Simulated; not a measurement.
ScS:

```
Sc S
1.0
     0.00000    2.58300    2.58300
     2.58300    0.00000    2.58300
     2.58300    2.58300    0.00000
Sc S
1 1
Direct
  0.50000 0.50000 0.50000
  0.00000 0.00000 0.00000
```

Program: an electronic-structure code. Alike in all runs: potentials or basis all-electron LAPW, scalar-relativistic; cell as given; k mesh 9 × 9 × 9; cutoff (eV) 221; basis error allowed 0.001 eV/atom. Hardware: 1 thread of Arm Neoverse V1, on a shared host.

**Question.** Order these runs on this cell by their wall time, lowest first.
A. task single point; level PBEsol; spin off; smearing gaussian 0.05 eV
B. task single point; level r2SCAN; spin collinear, ferromagnetic start; smearing gaussian 0.05 eV
C. task band structure; level PBEsol; spin off; smearing fermi-dirac 0.05 eV

**Answer.** A (4.8 s), C (11 s), B (36 s).

Caveats: the starting moments weren't kept (some runs).
